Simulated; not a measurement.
# LuH2 (fluorite): zero-pressure volume and bulk modulus with PBEsol + D3(BJ)

What volume and stiffness does PBEsol + D3(BJ) give for LuH2 (fluorite)?

Method: DFT PBEsol + D3(BJ), scalar-relativistic, plane waves, PAW.

**The experiment to reproduce.**

From “Stabilization of High‐Pressure Phase of Face‐Centered Cubic Lutetium Trihydride at Ambient Conditions”, 2024, pmc:11304239, for a powder of LuH2: lattice constant a 5.036 ± 0.001 Å.

The results are compared with them further down.

**1. The starting structure**

The structure is cubic, space group Fm-3m (No. 225). The conventional cell has a = 5.033 Å, b = 5.033 Å, c = 5.033 Å, α = 90.00°, β = 90.00°, γ = 90.00°. Lu (site symmetry m-3m) has 8 H at 2.18 Å as nearest neighbours. Around H (site symmetry -43m) lie 4 Lu at 2.18 Å.

Structure file:

```
CELL_PARAMETERS angstrom
0.00000 2.51650 2.51650
2.51650 0.00000 2.51650
2.51650 2.51650 0.00000
ATOMIC_POSITIONS crystal
Lu 0.00000 0.00000 0.00000
H 0.25000 0.25000 0.25000
H 0.75000 0.75000 0.75000
```

At PBE, an earlier run found -0.67 GPa for this cell of 10.624 Å³/atom (8×8×8 mesh), no gap.

**2. At the given cell**

input.yaml reads:

```yaml
crystal:
  lattice:
    - [0.0, 2.5165015071, 2.5165015071]
    - [2.5165015071, 0.0, 2.5165015071]
    - [2.5165015071, 2.5165015071, 0.0]
  atoms:
    - { symbol: Lu, position: [0.0, 0.0, 0.0] }
    - { symbol: H, position: [0.25, 0.25, 0.25] }
    - { symbol: H, position: [0.75, 0.75, 0.75] }
basis:
  ecutwfc: 420
  ecutrho_ratio: 4
kpoints:
  mp_grid: { grid: [8, 8, 8] }
hamiltonian:
  xc: pbesol
  dispersion: d3bj
scf:
  occupations: { method: gaussian, width: 0.05 }
output:
  forces: true
  stress: true
  eigenvalues: true
```

The run is started by

```console
$ dft run input.yaml --threads 4 --pin off --max-ram 6144MiB --backend cpu --events-out ev --progress --plain --runs-dir out
```

Output (excerpt; [...] marks lines left out):

```text
Warning: RAYON_NUM_THREADS=4 ignored (pool sized by the plan → 4); use --threads N
[...]
Pseudopotentials: kind: paw
Pseudopotential: Lu, paw, valence charge 25, recommended cutoff 420 eV (normal), Lu.paw
Pseudopotential: H, paw, valence charge 1, recommended cutoff 420 eV (normal), H.paw
Functional definition: PBEsol
[...]
Crystal: 3 atoms, lattice volume = 31.873 Å³
Basis set: ecut = 420 eV, 609 PW (Γ), exchange–correlation on 48×48×48 points (8 copies of the dense FFT grid, shifted against one another)
Bands: 18, of which v1, the nominal top of the filled ones, is band 14 counted from 1 (13 counted from 0)
Symmetry: 48 space group operations
Space group: Fm-3m (ITA 225), of the structure as read, at distance tolerance 3.2e-5 Å
k-points: 29 of 512
[...]
SCF iter   1: F=—  HF=-14645.474098 eV  |F-HF|=—  |Δ(HF+E_count)|=         —  Δρ=7.22e-3  dr2=1.10e-2  ethr=1.77e-3  ⟨swp⟩=5.4  Hψ=2980  notcnv=0
[...]
SCF iter   6: F=-14645.468538 eV  HF=-14645.468538 eV  |F-HF|=6.08e-8  |Δ(HF+E_count)|=   4.74e-8  Δρ=2.44e-5  dr2=7.93e-8  ethr=3.70e-10  ⟨swp⟩=9.4  Hψ=3653  notcnv=0
[...]
SCF converged after 6 iterations
Free energy (F): -14645.468538 eV
[...]
E sigma→0 (E₀):  -14645.466810 eV
Entropy (-TS):   -0.003455 eV (-1.152 meV/atom)
Fermi energy:    13.199712 eV
[...]
--- Forces (eV/Å), atoms counted from 1 ---
  atom   1  Lu    -0.00000000     0.00000000     0.00000000
  atom   2  H     -0.00000000     0.00000000     0.00000000
  atom   3  H     -0.00000000    -0.00000000     0.00000000
[...]
--- Stress (GPa, compression-positive) ---
       -6.834281       0.000000      -0.000000
        0.000000      -6.834281       0.000000
       -0.000000       0.000000      -6.834281
  P = ⅓ Tr σ = -6.8343 GPa (-68.343 kbar)
--- Band table (eV; the first three rows and the last of 29) ---
  k-point 0: bands = ["-42.9543", "-13.4860", "-13.4860", "-13.4860", "3.8533", "7.9401", "8.2441", "8.2441", "8.2441", "8.3131", "8.3131", "8.3131", "12.7209", "14.5222", "14.5222", "14.5222", "17.3529", "17.3529"]
[...]
```

Run time: 0.56 s. Hardware: 4 threads of Arm Neoverse V1, shared host; peak memory 0.29 GiB.

Result: volume 10.624 Å³/atom, pressure -6.83 GPa, metallic.

**3. Stepping to 10.140 Å³/atom**

input.yaml, as its differences from that of step 2:

```diff
@@ -2,5 +2,5 @@
   lattice:
-    - [0.0, 2.5165015071, 2.5165015071]
-    - [2.5165015071, 0.0, 2.5165015071]
-    - [2.5165015071, 2.5165015071, 0.0]
+    - [0.0, 2.4776870702, 2.4776870702]
+    - [2.4776870702, 0.0, 2.4776870702]
+    - [2.4776870702, 2.4776870702, 0.0]
   atoms:
```

The run is started by

```console
$ dft run input.yaml --threads 4 --pin off --max-ram 6144MiB --backend cpu --events-out ev --progress --plain --runs-dir out
```

Output (excerpt; [...] marks lines left out):

```text
Warning: RAYON_NUM_THREADS=4 ignored (pool sized by the plan → 4); use --threads N
[...]
[... 4 set-up lines as earlier in the session ...]
[...]
Crystal: 3 atoms, lattice volume = 30.421 Å³
Basis set: ecut = 420 eV, 609 PW (Γ), exchange–correlation on 48×48×48 points (8 copies of the dense FFT grid, shifted against one another)
Bands: 18, of which v1, the nominal top of the filled ones, is band 14 counted from 1 (13 counted from 0)
[... 1 set-up line as earlier in the session ...]
Space group: Fm-3m (ITA 225), of the structure as read, at distance tolerance 3.1e-5 Å
k-points: 29 of 512
[...]
SCF iter   1: F=—  HF=-14645.518302 eV  |F-HF|=—  |Δ(HF+E_count)|=         —  Δρ=7.22e-3  dr2=1.01e-2  ethr=1.77e-3  ⟨swp⟩=5.2  Hψ=2982  notcnv=0
[...]
SCF iter   6: F=-14645.513241 eV  HF=-14645.513241 eV  |F-HF|=3.05e-9  |Δ(HF+E_count)|=   2.58e-7  Δρ=1.28e-5  dr2=2.04e-8  ethr=3.70e-10  ⟨swp⟩=9.7  Hψ=3244  notcnv=0
[...]
SCF converged after 6 iterations
Free energy (F): -14645.513241 eV
[...]
E sigma→0 (E₀):  -14645.511495 eV
Entropy (-TS):   -0.003493 eV (-1.164 meV/atom)
Fermi energy:    13.865630 eV
[...]
--- Forces (eV/Å), atoms counted from 1 ---
  atom   1  Lu    -0.00000000     0.00000000    -0.00000000
  atom   2  H      0.00000000     0.00000000     0.00000000
  atom   3  H     -0.00000000     0.00000000     0.00000000
[...]
--- Stress (GPa, compression-positive) ---
       -2.881641       0.000000      -0.000000
        0.000000      -2.881641       0.000000
       -0.000000       0.000000      -2.881641
  P = ⅓ Tr σ = -2.8816 GPa (-28.816 kbar)
--- Band table (eV; the first three rows and the last of 29) ---
  k-point 0: bands = ["-42.1240", "-12.6415", "-12.6415", "-12.6415", "4.3509", "8.7108", "9.0633", "9.0633", "9.0633", "9.1422", "9.1422", "9.1422", "13.5181", "15.2419", "15.2419", "15.2419", "18.2215", "18.2215"]
[...]
```

Wall time 0.55 s (4 threads of Arm Neoverse V1, shared host); peak memory 0.29 GiB.

Result: volume 10.140 Å³/atom, pressure -2.88 GPa, a metal on this mesh.

**4. Stepping to 9.853 Å³/atom**

input.yaml, as its differences from that of step 3:

```diff
@@ -2,5 +2,5 @@
   lattice:
-    - [0.0, 2.4776870702, 2.4776870702]
-    - [2.4776870702, 0.0, 2.4776870702]
-    - [2.4776870702, 2.4776870702, 0.0]
+    - [0.0, 2.4540744698, 2.4540744698]
+    - [2.4540744698, 0.0, 2.4540744698]
+    - [2.4540744698, 2.4540744698, 0.0]
   atoms:
```

The run is started by

```console
$ dft run input.yaml --threads 4 --pin off --max-ram 6144MiB --backend cpu --events-out ev --progress --plain --runs-dir out
```

Output (excerpt; [...] marks lines left out):

```text
Warning: RAYON_NUM_THREADS=4 ignored (pool sized by the plan → 4); use --threads N
[...]
[... 4 set-up lines as earlier in the session ...]
[...]
Crystal: 3 atoms, lattice volume = 29.559 Å³
Basis set: ecut = 420 eV, 561 PW (Γ), exchange–correlation on 48×48×48 points (8 copies of the dense FFT grid, shifted against one another)
Bands: 18, of which v1, the nominal top of the filled ones, is band 14 counted from 1 (13 counted from 0)
[... 2 set-up lines as earlier in the session ...]
k-points: 29 of 512
[...]
SCF iter   1: F=—  HF=-14645.526427 eV  |F-HF|=—  |Δ(HF+E_count)|=         —  Δρ=7.24e-3  dr2=9.66e-3  ethr=1.77e-3  ⟨swp⟩=5.2  Hψ=2946  notcnv=0
[...]
SCF iter   6: F=-14645.521357 eV  HF=-14645.521357 eV  |F-HF|=2.33e-9  |Δ(HF+E_count)|=   1.85e-7  Δρ=1.35e-5  dr2=2.18e-8  ethr=3.70e-10  ⟨swp⟩=9.7  Hψ=3235  notcnv=0
[...]
SCF converged after 6 iterations
Free energy (F): -14645.521357 eV
[...]
E sigma→0 (E₀):  -14645.519600 eV
Entropy (-TS):   -0.003515 eV (-1.172 meV/atom)
Fermi energy:    14.289294 eV
[...]
--- Forces (eV/Å), atoms counted from 1 ---
  atom   1  Lu    -0.00000000     0.00000000     0.00000000
  atom   2  H      0.00000000     0.00000000     0.00000000
  atom   3  H      0.00000000     0.00000000    -0.00000000
[...]
--- Stress (GPa, compression-positive) ---
       -0.057450       0.000000      -0.000000
        0.000000      -0.057450       0.000000
        0.000000       0.000000      -0.057450
  P = ⅓ Tr σ = -0.0574 GPa (-0.574 kbar)
--- Band table (eV; the first three rows and the last of 29) ---
  k-point 0: bands = ["-41.6008", "-12.1073", "-12.1073", "-12.1073", "4.6730", "9.1945", "9.5796", "9.5796", "9.5796", "9.6651", "9.6651", "9.6651", "14.0285", "15.6986", "15.6986", "15.6986", "18.7727", "18.7727"]
[...]
```

Wall time 0.55 s (4 threads of Arm Neoverse V1, shared host); peak memory 0.29 GiB.

In short: volume 9.853 Å³/atom, pressure -0.06 GPa, a metal on this mesh.

**5. Volume × 0.98 of the new zero**

input.yaml, as its differences from that of step 4:

```diff
@@ -2,5 +2,5 @@
   lattice:
-    - [0.0, 2.4540744698, 2.4540744698]
-    - [2.4540744698, 0.0, 2.4540744698]
-    - [2.4540744698, 2.4540744698, 0.0]
+    - [0.0, 2.4376036751, 2.4376036751]
+    - [2.4376036751, 0.0, 2.4376036751]
+    - [2.4376036751, 2.4376036751, 0.0]
   atoms:
```

The run is started by

```console
$ dft run input.yaml --threads 4 --pin off --max-ram 6144MiB --backend cpu --events-out ev --progress --plain --runs-dir out
```

Output (excerpt; [...] marks lines left out):

```text
Warning: RAYON_NUM_THREADS=4 ignored (pool sized by the plan → 4); use --threads N
[...]
[... 4 set-up lines as earlier in the session ...]
[...]
Crystal: 3 atoms, lattice volume = 28.968 Å³
Basis set: ecut = 420 eV, 537 PW (Γ), exchange–correlation on 48×48×48 points (8 copies of the dense FFT grid, shifted against one another)
Bands: 18, of which v1, the nominal top of the filled ones, is band 14 counted from 1 (13 counted from 0)
[... 2 set-up lines as earlier in the session ...]
k-points: 29 of 512
[...]
SCF iter   1: F=—  HF=-14645.522825 eV  |F-HF|=—  |Δ(HF+E_count)|=         —  Δρ=7.28e-3  dr2=9.51e-3  ethr=1.77e-3  ⟨swp⟩=5.3  Hψ=2976  notcnv=0
[...]
SCF iter   6: F=-14645.517523 eV  HF=-14645.517523 eV  |F-HF|=1.03e-8  |Δ(HF+E_count)|=   3.07e-7  Δρ=7.76e-6  dr2=9.02e-9  ethr=3.70e-10  ⟨swp⟩=10.2  Hψ=3330  notcnv=0
[...]
SCF converged after 6 iterations
Free energy (F): -14645.517523 eV
[...]
E sigma→0 (E₀):  -14645.515758 eV
Entropy (-TS):   -0.003530 eV (-1.177 meV/atom)
Fermi energy:    14.593597 eV
[...]
--- Forces (eV/Å), atoms counted from 1 ---
  atom   1  Lu    -0.00000000     0.00000000    -0.00000000
  atom   2  H      0.00000000     0.00000000    -0.00000000
  atom   3  H     -0.00000000     0.00000000     0.00000000
[...]
--- Stress (GPa, compression-positive) ---
        2.122736       0.000000      -0.000000
        0.000000       2.122736       0.000000
        0.000000       0.000000       2.122736
  P = ⅓ Tr σ = 2.1227 GPa (21.227 kbar)
--- Band table (eV; the first three rows and the last of 29) ---
  k-point 0: bands = ["-41.2273", "-11.7251", "-11.7251", "-11.7251", "4.9066", "9.5394", "9.9486", "9.9486", "9.9486", "10.0390", "10.0390", "10.0390", "14.3980", "16.0261", "16.0261", "16.0261", "19.1678", "19.1678"]
[...]
```

It took 0.54 s on 4 threads of Arm Neoverse V1, shared host; peak memory 0.29 GiB.

Read off: volume 9.656 Å³/atom, pressure 2.12 GPa, a metal on this mesh.

**6. Volume × 1.02 of the new zero**

input.yaml, as its differences from that of step 5:

```diff
@@ -2,5 +2,5 @@
   lattice:
-    - [0.0, 2.4376036751, 2.4376036751]
-    - [2.4376036751, 0.0, 2.4376036751]
-    - [2.4376036751, 2.4376036751, 0.0]
+    - [0.0, 2.4703270923, 2.4703270923]
+    - [2.4703270923, 0.0, 2.4703270923]
+    - [2.4703270923, 2.4703270923, 0.0]
   atoms:
```

The run is started by

```console
$ dft run input.yaml --threads 4 --pin off --max-ram 6144MiB --backend cpu --events-out ev --progress --plain --runs-dir out
```

Output (excerpt; [...] marks lines left out):

```text
Warning: RAYON_NUM_THREADS=4 ignored (pool sized by the plan → 4); use --threads N
[...]
[... 4 set-up lines as earlier in the session ...]
[...]
Crystal: 3 atoms, lattice volume = 30.150 Å³
Basis set: ecut = 420 eV, 609 PW (Γ), exchange–correlation on 48×48×48 points (8 copies of the dense FFT grid, shifted against one another)
Bands: 18, of which v1, the nominal top of the filled ones, is band 14 counted from 1 (13 counted from 0)
[... 2 set-up lines as earlier in the session ...]
k-points: 29 of 512
[...]
SCF iter   1: F=—  HF=-14645.522640 eV  |F-HF|=—  |Δ(HF+E_count)|=         —  Δρ=7.22e-3  dr2=9.92e-3  ethr=1.77e-3  ⟨swp⟩=5.3  Hψ=2956  notcnv=0
[...]
SCF iter   6: F=-14645.517393 eV  HF=-14645.517393 eV  |F-HF|=4.44e-9  |Δ(HF+E_count)|=   1.79e-7  Δρ=1.51e-5  dr2=2.77e-8  ethr=3.70e-10  ⟨swp⟩=8.8  Hψ=3518  notcnv=0
[...]
SCF converged after 6 iterations
Free energy (F): -14645.517393 eV
[...]
E sigma→0 (E₀):  -14645.515643 eV
Entropy (-TS):   -0.003499 eV (-1.166 meV/atom)
Fermi energy:    13.996127 eV
[...]
--- Forces (eV/Å), atoms counted from 1 ---
  atom   1  Lu    -0.00000000     0.00000000     0.00000000
  atom   2  H      0.00000000    -0.00000000    -0.00000000
  atom   3  H      0.00000000     0.00000000     0.00000000
[...]
--- Stress (GPa, compression-positive) ---
       -2.037325       0.000000      -0.000000
        0.000000      -2.037325       0.000000
       -0.000000       0.000000      -2.037325
  P = ⅓ Tr σ = -2.0373 GPa (-20.373 kbar)
--- Band table (eV; the first three rows and the last of 29) ---
  k-point 0: bands = ["-41.9624", "-12.4767", "-12.4767", "-12.4767", "4.4496", "8.8602", "9.2227", "9.2227", "9.2227", "9.3036", "9.3036", "9.3036", "13.6750", "15.3827", "15.3827", "15.3827", "18.3914", "18.3914"]
[...]
```

Wall time 0.55 s (4 threads of Arm Neoverse V1, shared host); peak memory 0.29 GiB.

Result: volume 10.050 Å³/atom, pressure -2.04 GPa, a metal on this mesh.

**7. Volume × 0.96 of the new zero**

input.yaml, as its differences from that of step 6:

```diff
@@ -2,5 +2,5 @@
   lattice:
-    - [0.0, 2.4703270923, 2.4703270923]
-    - [2.4703270923, 0.0, 2.4703270923]
-    - [2.4703270923, 2.4703270923, 0.0]
+    - [0.0, 2.4209072355, 2.4209072355]
+    - [2.4209072355, 0.0, 2.4209072355]
+    - [2.4209072355, 2.4209072355, 0.0]
   atoms:
```

The run is started by

```console
$ dft run input.yaml --threads 4 --pin off --max-ram 6144MiB --backend cpu --events-out ev --progress --plain --runs-dir out
```

Output (excerpt; [...] marks lines left out):

```text
Warning: RAYON_NUM_THREADS=4 ignored (pool sized by the plan → 4); use --threads N
[...]
[... 4 set-up lines as earlier in the session ...]
[...]
Crystal: 3 atoms, lattice volume = 28.377 Å³
Basis set: ecut = 420 eV, 537 PW (Γ), exchange–correlation on 48×48×48 points (8 copies of the dense FFT grid, shifted against one another)
Bands: 18, of which v1, the nominal top of the filled ones, is band 14 counted from 1 (13 counted from 0)
[... 2 set-up lines as earlier in the session ...]
k-points: 29 of 512
[...]
SCF iter   1: F=—  HF=-14645.510918 eV  |F-HF|=—  |Δ(HF+E_count)|=         —  Δρ=7.38e-3  dr2=9.59e-3  ethr=1.77e-3  ⟨swp⟩=5.1  Hψ=2986  notcnv=0
[...]
SCF iter   6: F=-14645.505401 eV  HF=-14645.505401 eV  |F-HF|=2.03e-8  |Δ(HF+E_count)|=   1.14e-6  Δρ=8.29e-6  dr2=4.56e-9  ethr=3.70e-10  ⟨swp⟩=10.0  Hψ=3274  notcnv=0
[...]
SCF converged after 6 iterations
Free energy (F): -14645.505401 eV
[...]
E sigma→0 (E₀):  -14645.503628 eV
Entropy (-TS):   -0.003545 eV (-1.182 meV/atom)
Fermi energy:    14.909686 eV
[...]
--- Forces (eV/Å), atoms counted from 1 ---
  atom   1  Lu    -0.00000000    -0.00000000     0.00000000
  atom   2  H      0.00000000     0.00000000     0.00000000
  atom   3  H      0.00000000    -0.00000000    -0.00000000
[...]
--- Stress (GPa, compression-positive) ---
        4.525811      -0.000000       0.000000
       -0.000000       4.525811       0.000000
        0.000000      -0.000000       4.525811
  P = ⅓ Tr σ = 4.5258 GPa (45.258 kbar)
--- Band table (eV; the first three rows and the last of 29) ---
  k-point 0: bands = ["-40.8416", "-11.3294", "-11.3294", "-11.3294", "5.1514", "9.8940", "10.3293", "10.3293", "10.3293", "10.4249", "10.4249", "10.4249", "14.7800", "16.3657", "16.3657", "16.3657", "19.5775", "19.5775"]
[...]
```

Wall time 0.56 s (4 threads of Arm Neoverse V1, shared host); peak memory 0.29 GiB.

In short: volume 9.459 Å³/atom, pressure 4.53 GPa, a metal on this mesh.

**8. Volume × 1.04 of the new zero**

input.yaml, as its differences from that of step 7:

```diff
@@ -2,5 +2,5 @@
   lattice:
-    - [0.0, 2.4209072355, 2.4209072355]
-    - [2.4209072355, 0.0, 2.4209072355]
-    - [2.4209072355, 2.4209072355, 0.0]
+    - [0.0, 2.4863686268, 2.4863686268]
+    - [2.4863686268, 0.0, 2.4863686268]
+    - [2.4863686268, 2.4863686268, 0.0]
   atoms:
```

The run is started by

```console
$ dft run input.yaml --threads 4 --pin off --max-ram 6144MiB --backend cpu --events-out ev --progress --plain --runs-dir out
```

Output (excerpt; [...] marks lines left out):

```text
Warning: RAYON_NUM_THREADS=4 ignored (pool sized by the plan → 4); use --threads N
[...]
[... 4 set-up lines as earlier in the session ...]
[...]
Crystal: 3 atoms, lattice volume = 30.742 Å³
Basis set: ecut = 420 eV, 609 PW (Γ), exchange–correlation on 48×48×48 points (8 copies of the dense FFT grid, shifted against one another)
Bands: 18, of which v1, the nominal top of the filled ones, is band 14 counted from 1 (13 counted from 0)
[... 2 set-up lines as earlier in the session ...]
k-points: 29 of 512
[...]
SCF iter   1: F=—  HF=-14645.512029 eV  |F-HF|=—  |Δ(HF+E_count)|=         —  Δρ=7.22e-3  dr2=1.02e-2  ethr=1.77e-3  ⟨swp⟩=5.2  Hψ=2924  notcnv=0
[...]
SCF iter   6: F=-14645.506528 eV  HF=-14645.506528 eV  |F-HF|=3.10e-9  |Δ(HF+E_count)|=   4.13e-8  Δρ=7.56e-6  dr2=7.39e-9  ethr=3.70e-10  ⟨swp⟩=10.0  Hψ=3353  notcnv=0
[...]
SCF converged after 6 iterations
Free energy (F): -14645.506528 eV
[...]
E sigma→0 (E₀):  -14645.504786 eV
Entropy (-TS):   -0.003485 eV (-1.162 meV/atom)
Fermi energy:    13.713455 eV
[...]
--- Forces (eV/Å), atoms counted from 1 ---
  atom   1  Lu    -0.00000000     0.00000000     0.00000000
  atom   2  H      0.00000000    -0.00000000    -0.00000000
  atom   3  H     -0.00000000    -0.00000000     0.00000000
[...]
--- Stress (GPa, compression-positive) ---
       -3.837885      -0.000000       0.000000
        0.000000      -3.837885       0.000000
       -0.000000       0.000000      -3.837885
  P = ⅓ Tr σ = -3.8379 GPa (-38.379 kbar)
--- Band table (eV; the first three rows and the last of 29) ---
  k-point 0: bands = ["-42.3128", "-12.8339", "-12.8339", "-12.8339", "4.2363", "8.5360", "8.8771", "8.8771", "8.8771", "8.9537", "8.9537", "8.9537", "13.3355", "15.0776", "15.0776", "15.0776", "18.0233", "18.0233"]
[...]
```

It took 0.55 s on 4 threads of Arm Neoverse V1, shared host; peak memory 0.3 GiB.

This gives: volume 10.247 Å³/atom, pressure -3.84 GPa, a metal on this mesh.

**9. Energy and pressure against volume**

Energies have the smearing extrapolated to zero and count from the lowest point.

| volume (Å³/atom) | energy (meV/atom) | pressure (GPa) |
| --- | --- | --- |
| 9.459 | 5.32 | 4.53 |
| 9.656 | 1.28 | 2.12 |
| 9.853 | 0.00 | -0.06 |
| 10.050 | 1.32 | -2.04 |
| 10.247 | 4.94 | -3.84 |

volume (Å³/atom), energy (meV/atom) and a bar:
```
     9.46        5.3 ##############################
     9.66        1.3 #######
     9.85        0.0 
    10.05        1.3 #######
    10.25        4.9 ############################
```

**10. Results**

| quantity | value |
| --- | --- |
| V0 | 9.849 Å³/atom |
| B0 | 104 GPa |
| gap on the mesh | none (metal) |
| dispersion energy | -197 meV/atom |
| time in all | 3.9 s |

**Reading.** PBEsol + D3(BJ) puts the minimum at 9.85 Å³/atom, -7.3 % from the cell given, which stood at -0.7 GPa under PBE, with a bulk modulus of 104 GPa. Against the measured lattice constant a of LuH2, 5.036 Å (powder; “Stabilization of High‐Pressure Phase of Face‐Centered Cubic Lutetium Trihydride at Ambient Conditions”, 2024, pmc:11304239), the calculated 4.908 Å is off by -2.5 %. 2 values of this kind are on record (5.033 to 5.036 Å); this one was drawn at random, those with a stated uncertainty first. The calculation is for 0 K without zero-point motion. The PAW datasets were made for PBE. Spin–orbit coupling is left out, though the cell holds Lu; it splits the 4f levels.
